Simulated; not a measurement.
# MgF2: response to strain, part 2 of 2

MgF2 is deformed so: equal xx and yy strain of -1 %. What stress and forces result, by LAPW, PAW and all-electron datasets made for the crystal?

DFT LDA; a database cell (COD). «Crystal datasets» are all-electron PAW datasets made for this crystal.

### 5 All-electron PAW on datasets made for the crystal

File input.yaml:

```yaml
crystal:
  lattice:
    - [4.575087, 0.0, 0.0]
    - [0.0, 4.575087, 0.0]
    - [0.0, 0.0, 3.0159]
  atoms:
    - { symbol: Mg, position: [0.0, 0.0, 0.0] }
    - { symbol: Mg, position: [0.5, 0.5, 0.5] }
    - { symbol: F, position: [0.3028, 0.3028, 0.0] }
    - { symbol: F, position: [0.1972, 0.8028, 0.5] }
    - { symbol: F, position: [0.6972, 0.6972, 0.0] }
    - { symbol: F, position: [0.8028, 0.1972, 0.5] }
kpoints:
  mp_grid: { grid: [5, 5, 7] }
scf:
  occupations: { method: fermi_dirac, width: 0.02 }
hamiltonian:
  xc: lda
  pseudopotentials: { kind: all_electron, datasets: crystal }
output:
  forces: true
  stress: true
  eigenvalues: true
  efg: { contact_densities: true }
```

Command:

```sh
dft run input.yaml --threads 2 --pin off --max-ram 8192MiB --backend cpu --events-out ev --progress --plain --runs-dir out
```

The program printed:

```text
hamiltonian.pseudopotentials.datasets: crystal makes datasets for this crystal and solves the spheres of its atoms anew in each pass: cutoff 400.0 eV, the density's 2000.0 eV; for an error of 0.50 meV an atom under PBE, 3.0 meV for the cell; an energy difference from a run of another recipe may be off by several times the error for the cell, under r2SCAN by more, where some 0.1 meV an atom stays at smaller errors; F in spheres of 0.963 Å, 7 of its electrons in bands; Mg in spheres of 0.990 Å, 10 of its electrons in bands
Engine: dft
Pseudopotentials: kind: all_electron
Pseudopotential: Mg, paw, valence charge 10, recommended cutoff 400 eV (normal), Koelling and Harmon's equation, gaussian nucleus
Pseudopotential: F, paw, valence charge 7, recommended cutoff 400 eV (normal), Koelling and Harmon's equation, gaussian nucleus
Functional definition: SPW92
  exchange = slater_x
  correlation = pw_c
Crystal: 6 atoms, lattice volume = 63.127 Å³
Basis set: ecut = 400 eV, 1161 PW (Γ)
Bands: 30, of which v1, the nominal top of the filled ones, is band 24 counted from 1 (23 counted from 0)
Symmetry: 16 space group operations
Space group: P42/mnm (ITA 136), of the structure as read, at distance tolerance 4.0e-5 Å
k-points: 24 of 175
Non-local potential: Mg, projectors of the file, l = 0: 2, l = 1: 2
Non-local potential: F, projectors of the file, l = 0: 2, l = 1: 2
PAW form: soft (Blöchl's): semilocal exchange-correlation on the pseudo side does not see the compensation charge
PAW one-centre angular grid: Mg, 110 points (default); XC on its mesh's 1905 points in the sphere
PAW one-centre angular grid: F, 110 points (default); XC on its mesh's 1917 points in the sphere
Initial density: superposition of atomic densities (neutral atoms: chi_scale 0, normalization atom)
Initial wavefunctions: pseudopotential atomic-orbital guess
Functional: x = slater, c = lda
iter 1 solved again at ethr=1.47e-2 eV; its pass at ethr=1.00e-1 eV (dr2=7.04e0 eV) is discarded
SCF iter   1: F=—  HF=-21687.954792 eV  |F-HF|=—  |Δ(HF+E_count)|=         —  Δρ=1.16e-1  dr2=6.95e0  ethr=1.47e-2  ⟨swp⟩=3.2  Hψ=3697  notcnv=0
preconditioner: auto → Resta (q_TF=auto, 2.607 Å⁻¹)  ε∞=2.6  [insulator: Δε(μ)=8.603 eV  Ē_g=20.923 eV  σ=0.020 eV  W_gap=1.00  n_scr=18 (ndim 8)  ℏωp=26.4 eV  f_vac=0.000  D(μ)=0.00/eV (n_scr^D=0)  ε∞_Penn≈2.6]
iter 2 solved again at ethr=6.00e-4 eV; its pass at ethr=1.45e-2 eV (dr2=2.88e-1 eV) is discarded
SCF iter   2: F=—  HF=-21685.978853 eV  |F-HF|=—  |Δ(HF+E_count)|=    1.98e0  Δρ=3.03e-2  dr2=2.88e-1  ethr=6.00e-4  ⟨swp⟩=3.2  Hψ=3289  notcnv=0  defer=8
SCF iter   3: F=—  HF=-21685.872210 eV  |F-HF|=—  |Δ(HF+E_count)|=   1.07e-1  Δρ=1.57e-2  dr2=1.31e-1  ethr=6.00e-4  ⟨swp⟩=2.2  Hψ=1445  notcnv=0  defer=5
SCF iter   4: F=—  HF=-21685.842898 eV  |F-HF|=—  |Δ(HF+E_count)|=   2.93e-2  Δρ=3.58e-3  dr2=2.93e-3  ethr=2.74e-4  ⟨swp⟩=2.8  Hψ=1708  notcnv=0  defer=4
SCF iter   5: F=—  HF=-21685.850617 eV  |F-HF|=—  |Δ(HF+E_count)|=   7.72e-3  Δρ=6.06e-4  dr2=4.63e-5  ethr=6.10e-6  ⟨swp⟩=3.6  Hψ=2089  notcnv=0  defer=5
SCF iter   6: F=—  HF=-21685.850617 eV  |F-HF|=—  |Δ(HF+E_count)|=   3.25e-7  Δρ=1.25e-4  dr2=4.26e-6  ethr=9.65e-8  ⟨swp⟩=3.1  Hψ=1565  notcnv=0  defer=3
SCF iter   7: F=—  HF=-21685.850618 eV  |F-HF|=—  |Δ(HF+E_count)|=   1.04e-6  Δρ=2.35e-5  dr2=2.45e-7  ethr=8.88e-9  ⟨swp⟩=3.1  Hψ=1452  notcnv=0  defer=1
SCF iter   8: F=-21685.850617 eV  HF=-21685.850617 eV  |F-HF|=3.09e-10  |Δ(HF+E_count)|=   1.58e-7  Δρ=5.84e-6  dr2=3.34e-8  ethr=5.11e-10  ⟨swp⟩=3.0  Hψ=1725  notcnv=0  defer=1
SCF 1 converged in 8 iterations: F = -21685.850629 eV  dr2 = 3.34e-8
  Residual-converged pass: ⟨swp⟩=3.0  Hψ=1351  notcnv=0  max |occ|·‖R‖ = 6.3e-6 eV (tolerance 6.7e-6 eV)  dr2=3.31e-8  dr2_onsite=8.21e-9  max |Δocc| = 0.0e0
SCF converged after 8 iterations
Free energy (F): -21685.850629 eV
Harris-Foulkes:  -21685.850629 eV  (|F-HF|=3.09e-10)
Internal energy: -21685.850629 eV  (E = F + TS)
E sigma→0 (E₀):  -21685.850629 eV
Past the cutoff: the bands carry plane waves up to 1.75 times it, of which those up to 1.5 times it add -0.000589 eV an atom, each by itself; the spheres take 0.000405 eV an atom off the energy for waves past 1.75 times it
By the cutoff:   a pressure is off by up to 0.011 GPa (1.2 times the spheres' own share and the shells' term, over an atom's volume, and 0.004 GPa: a bound that held against runs at twice the plane waves)
Past the cutoffs: a stress includes 0.0059 GPa for waves and charges beyond them, in addition to the slope of what the spheres take
In the spheres:  the bands' charges fall short by 3.5e-7 e at most (sound up to 1e-3)
Fermi energy:    5.699972 eV
--- Per-component energies (eV) ---
  The terms above E_closure are by the made datasets' own strengths, without shells solved beside the bands.
--- Forces (eV/Å), atoms counted from 1 ---
  atom   1  Mg     0.00000000     0.00000000     0.00000000
  atom   2  Mg     0.00000000    -0.00000000     0.00000000
  atom   3  F      0.01450091     0.01450091     0.00000000
  atom   4  F     -0.01450091     0.01450091     0.00000000
  atom   5  F     -0.01450091    -0.01450091     0.00000000
  atom   6  F      0.01450091    -0.01450091     0.00000000
  max |Σ_I F_I| component: 1.73e-18 eV/Å
--- Stress (GPa, compression-positive) ---
       -1.035739       0.000000       0.000000
        0.000000      -1.035739       0.000000
        0.000000       0.000000      -0.778246
  P = ⅓ Tr σ = -0.9499 GPa (-9.499 kbar)
--- PAW observables at the nuclei: V_zz in 10²¹ V/m², potentials from the cell's mean, atoms counted from 1 ---
  atom   1  Mg V_zz =    +0.709669   η = 0.1447   by run symmetry: allowed
            electrostatic potential = -1098.266315 V   contact ρ = 7716.904555 e/Å³
  atom   2  Mg V_zz =    +0.709669   η = 0.1447   by run symmetry: allowed
            electrostatic potential = -1098.266315 V   contact ρ = 7716.904555 e/Å³
  atom   3  F  V_zz =    -4.731067   η = 0.3278   by run symmetry: allowed
            electrostatic potential = -733.756629 V   contact ρ = 3084.080432 e/Å³
  atom   4  F  V_zz =    -4.731067   η = 0.3278   by run symmetry: allowed
            electrostatic potential = -733.756629 V   contact ρ = 3084.080432 e/Å³
  atom   5  F  V_zz =    -4.731067   η = 0.3278   by run symmetry: allowed
            electrostatic potential = -733.756629 V   contact ρ = 3084.080432 e/Å³
  atom   6  F  V_zz =    -4.731067   η = 0.3278   by run symmetry: allowed
            electrostatic potential = -733.756629 V   contact ρ = 3084.080432 e/Å³
--- Band table (eV; the first three rows and the last of 24) ---
  k-point 0: bands = ["-67.6164", "-67.6151", "-35.0706", "-35.0706", "-35.0448", "-35.0448", "-35.0431", "-35.0386", "-18.3237", "-17.3739", "-17.3739", "-17.3011", "-2.1064", "-0.5331", "-0.0238", "-0.0238", "0.2033", "0.2240", "0.9116", "0.9116", "1.4552", "1.8643", "1.8643", "2.1952", "9.2041", "14.2766", "14.2766"]
  k-point 1: bands = ["-67.6157", "-67.6146", "-35.0677", "-35.0677", "-35.0532", "-35.0493", "-35.0446", "-35.0446", "-18.2374", "-17.3610", "-17.3610", "-17.3099", "-1.9696", "-0.3846", "-0.0064", "0.0398", "0.0398", "0.1484", "0.7251", "0.7251", "1.0534", "1.7902", "1.7902", "2.0873", "9.8206", "14.7413", "14.7413"]
  k-point 2: bands = ["-67.6143", "-67.6135", "-35.0758", "-35.0732", "-35.0607", "-35.0607", "-35.0447", "-35.0447", "-18.0117", "-17.3598", "-17.3318", "-17.3318", "-1.6076", "-0.3979", "-0.1412", "0.0298", "0.0774", "0.0774", "0.2920", "0.4806", "0.4806", "1.5850", "1.5850", "1.7624", "11.2918", "15.8278", "15.8278"]
  k-point 23: bands = ["-67.6129", "-67.6128", "-35.0937", "-35.0931", "-35.0540", "-35.0535", "-35.0462", "-35.0459", "-17.5707", "-17.5411", "-17.3644", "-17.3559", "-1.7033", "-1.6406", "-0.9518", "-0.9390", "0.3070", "0.6228", "0.7177", "0.9521", "1.4453", "1.5082", "1.6307", "1.6681", "14.5455", "15.2644", "15.4267"]
```

Run time: 4.5 s. Hardware: 2 threads of Arm Neoverse V2, shared host; peak memory 0.56 GiB.

This run gives: pressure -0.95 GPa; gap on the k mesh 7.01 eV (an odd mesh misses the zone boundary); largest force 0.021 eV/Å; Vzz Mg1 0.71 (η = 0.14), F3 -4.73 (η = 0.33) (10²¹ V/m²).

### 6 Stress and forces compared

Stress (GPa, compression positive):

```csv
method,xx,yy,zz,yz,xz,xy
LAPW,-1.03,-1.03,-0.78,0.00,0.00,0.00
PAW,-1.16,-1.16,-0.95,0.00,0.00,0.00
crystal datasets,-1.04,-1.04,-0.78,0.00,0.00,0.00
```

Forces (eV/Å):

```csv
atom,LAPW x,LAPW y,LAPW z,PAW x,PAW y,PAW z,crystal datasets x,crystal datasets y,crystal datasets z
Mg1,0.000,0.000,0.000,0.000,0.000,0.000,0.000,0.000,0.000
Mg2,0.000,0.000,0.000,0.000,0.000,0.000,0.000,0.000,0.000
F3,0.015,0.015,0.000,0.016,0.016,0.000,0.015,0.015,0.000
F4,-0.015,0.015,0.000,-0.016,0.016,0.000,-0.015,0.015,0.000
F5,-0.015,-0.015,0.000,-0.016,-0.016,0.000,-0.015,-0.015,0.000
F6,0.015,-0.015,0.000,0.016,-0.016,0.000,0.015,-0.015,0.000
```

| method | pressure (GPa) | gap on the k mesh (eV) | largest force (eV/Å) | Vzz Mg1 (10²¹ V/m²) | Vzz F3 (10²¹ V/m²) | SCF cycles, all passes |
| --- | --- | --- | --- | --- | --- | --- |
| LAPW | -0.95 | 7.01 | 0.021 | – | – | 8 |
| PAW | -1.09 | 7.03 | 0.022 | 0.68 | -4.78 | 6 |
| crystal datasets | -0.95 | 7.01 | 0.021 | 0.71 | -4.73 | 8 |

### 7 Summary of results

The summary covers parts 1 to 2.

| quantity | value |
| --- | --- |
| pressure | LAPW -0.95, PAW -1.09, crystal datasets -0.95 GPa |
| largest shear or deviatoric stress (LAPW) | 0.17 GPa |

**Reading.** The largest part of the stress beyond the pressure is 0.17 GPa in size, in the zz component; the atoms are carried along and not relaxed. No run of the undeformed cell stands beside it, so the pressure holds what the given cell had before the change. Crystal datasets: stress within 0.01 GPa of LAPW, forces within 1 meV/Å.
